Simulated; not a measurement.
**CoO (Fm-3m)**

All numbers are calculated (r²SCAN+U, U_eff = 4.0 eV (Dudarev form) on Co d, fully localised double counting, collinear spin, scalar-relativistic, 500 eV, PAW set soft_2 (made for PBE), 8×8×8 mesh, Gaussian smearing of 0.05 eV) with a plane-wave PAW code.

```
Co O
1.0
     0.00000    2.13150    2.13150
     2.13150    0.00000    2.13150
     2.13150    2.13150    0.00000
Co O
1 1
Direct
  0.00000 0.00000 0.00000
  0.50000 0.50000 0.50000
```

The structure is that of a cell as deposited in COD, unrelaxed.

Cell and atoms stay fixed. Atoms count from 1 in the text and from 0 in parts of the program's output.

Two runs on this cell converged from different starts. The ends of their outputs, energies left out (λ are the eigenvalues of a shell's occupation matrix):

Run A:

```
Magnetization: 3.0000 μB (13.0000 up, 10.0000 down)
Absolute magnetization: 3.0017 μB (∫|ρ↑−ρ↓|, with the PAW one-centre terms)
Per-site moments (μB) at R_I (Å): [(2.65312, 0.87924), (0.19455, 0.87924)]
Fermi energy:    13.588710 eV
--- Stress (GPa, compression-positive) ---
       -1.424091       0.000000       0.000000
        0.000000      13.324348       0.000000
        0.000000       0.000000      -1.424091
  P = ⅓ Tr σ = 3.4921 GPa (34.921 kbar)
--- Löwdin populations: 2 sites ---
  site symbol       q [e]    m [muB]
     0     Co     15.7320     2.7499
     1      O      7.1437     0.2455
--- Occupation matrices: 1 shell (run DFT+U table (all-electron-ortho-atomic); ε = 3.21e-3) ---
  Co0 d_3D up     Tr n = 4.9910  λ = 0.997 0.997 0.999 0.999 1.000
  Co0 d_3D dn     Tr n = 2.2417  λ = 0.036 0.086 0.127 0.997 0.997
```

Run B:

```
Magnetization: 3.0000 μB (13.0000 up, 10.0000 down)
Absolute magnetization: 3.0100 μB (∫|ρ↑−ρ↓|, with the PAW one-centre terms)
Per-site moments (μB) at R_I (Å): [(2.66613, 0.87924), (0.18257, 0.87924)]
Fermi energy:    14.003582 eV
--- Stress (GPa, compression-positive) ---
        3.921083      -0.890996      -0.890996
       -0.890996       3.921083      -0.890996
       -0.890996      -0.890996       3.921083
  P = ⅓ Tr σ = 3.9211 GPa (39.211 kbar)
--- Löwdin populations: 2 sites ---
  site symbol       q [e]    m [muB]
     0     Co     15.7217     2.7640
     1      O      7.1522     0.2318
--- Occupation matrices: 1 shell (run DFT+U table (all-electron-ortho-atomic); ε = 3.58e-3) ---
  Co0 d_3D up     Tr n = 4.9913  λ = 0.997 0.997 0.999 0.999 1.000
  Co0 d_3D dn     Tr n = 2.2285  λ = 0.037 0.102 0.102 0.994 0.994
```

Question: Which run lies higher in energy, by how much, and why?

Answer: Run A, by 90.7 meV/atom. Run A has 7 d electrons in filled orbitals, 3 of them unpaired, the high-spin filling, a gap of 1.12 eV and a whole-number cell moment of 3 μB, as a collinear insulator must have; run B has 7 d electrons in filled orbitals, 3 of them unpaired, the high-spin filling, a gap of 2.07 eV and a whole-number cell moment of 3 μB, as a collinear insulator must have. Run A kept 16 symmetry operations, run B 12. Both fill the same number of orbitals in each spin, so they differ in which orbitals are filled. With J = 0 the Hubbard energy is (U/2) Σ λ(1 − λ), a penalty on fractional natural occupations. The sums Σ λ(1 − λ) over the cell's shells are 0.24 for run B and 0.24 for run A, which at U/2 = 2.00 eV give 0.48 and 0.48 eV per cell. The two differ by 0.00 eV, within U times the program's tolerance on the occupations (0.004), so the Hubbard term itself makes little of the difference of 0.18 eV per cell, though U shapes both states.

With one Co ion in the cell, Co moments can't oppose each other.

In the lower state the fixed cell carries a pressure of 3.9 GPa (the cell is smaller than this level of theory would relax to); relaxing would change energies and could change the order of close states.

Run A started from: natural orbitals of the symmetric run, filled by rank, moments Co1 3.00 μB, occupations held for 10 iterations. Run B started from atoms, default search, moments Co1 3.00 μB. At this level the cell was started in 11 ways. Run B holds the lowest state found for this cell, which doesn't make it the ground state. The value of U was drawn from a range and not derived for this compound; another value can change gaps, moments and the order of states. A gap on the mesh alone may shrink between mesh points.

Timing: 11 timed runs behind this (inputs of 2 atoms) needed 2.9 to 69 s of wall time each (median 13 s), on 2 threads of Intel Xeon 6975P-C (Granite Rapids). Launch command: `dft run input.yaml --threads 2 --pin off --max-ram 3072MiB --backend cpu --events-out ev --progress --plain --runs-dir out`. The hosts were shared, and the program was a development build.
